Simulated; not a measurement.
**InAs: single point with PBE**

InAs:

```xyz
4
Lattice="4.3114 0.0000 0.0000 -2.1557 3.7338 0.0000 0.0000 0.0000 7.0888" Properties=species:S:1:pos:R:3 pbc="T T T"
In    0.0000    2.4892    0.0042
In    2.1557    1.2446    3.5486
As    0.0000    2.4892    2.6577
As    2.1557    1.2446    6.2021
```

Measurements of this composition are mostly on another form, of space group No. 216.

```
Program             : unnamed code
Task                : single point
Functional          : PBE
Potentials or basis : built-in PAW
Cutoff              : 420 eV (not typed: the program's choice for these potentials)
k mesh              : 7 × 7 × 4
Occupations         : gaussian, width 0.012 eV
Spin                : no spin polarisation
```

- Pressure: 2.0 GPa
- Largest force: 0.010 eV/Å
- Band gap on the k mesh: none (metal or under the smearing width)

Forces on the atoms (eV/Å):
```
In   0.000  0.000  0.010
In   0.000  0.000  0.010
As   0.000  0.000 -0.010
As   0.000  0.000 -0.010
```

Levels at points of the mesh, in eV from the Fermi level:
| k point | band 24 | band 25 | band 26 | band 27 | band 28 | band 29 | band 30 | band 31 | band 32 | band 33 |
| --- | --- | --- | --- | --- | --- | --- | --- | --- | --- | --- |
| (0.00, 0.00, 0.00) | -1.00 | -1.00 | -0.35 | -0.09 | 0.00 | 0.00 | 0.67 | 3.75 | 3.75 | 4.04 |
| (0.00, 0.00, -0.50) | -3.72 | -0.56 | -0.56 | -0.56 | -0.56 | 1.21 | 1.21 | 4.38 | 4.38 | 4.38 |

Run time: 10 s on 2 threads of Intel(R) Xeon(R) Processor @ 2.50GHz (Skylake/Cascade Lake), on a shared host, peak memory 0.41 GiB.

Caveat: this crystal is a semiconductor, whose small gap the functional closes, so the metal is an error of the method.
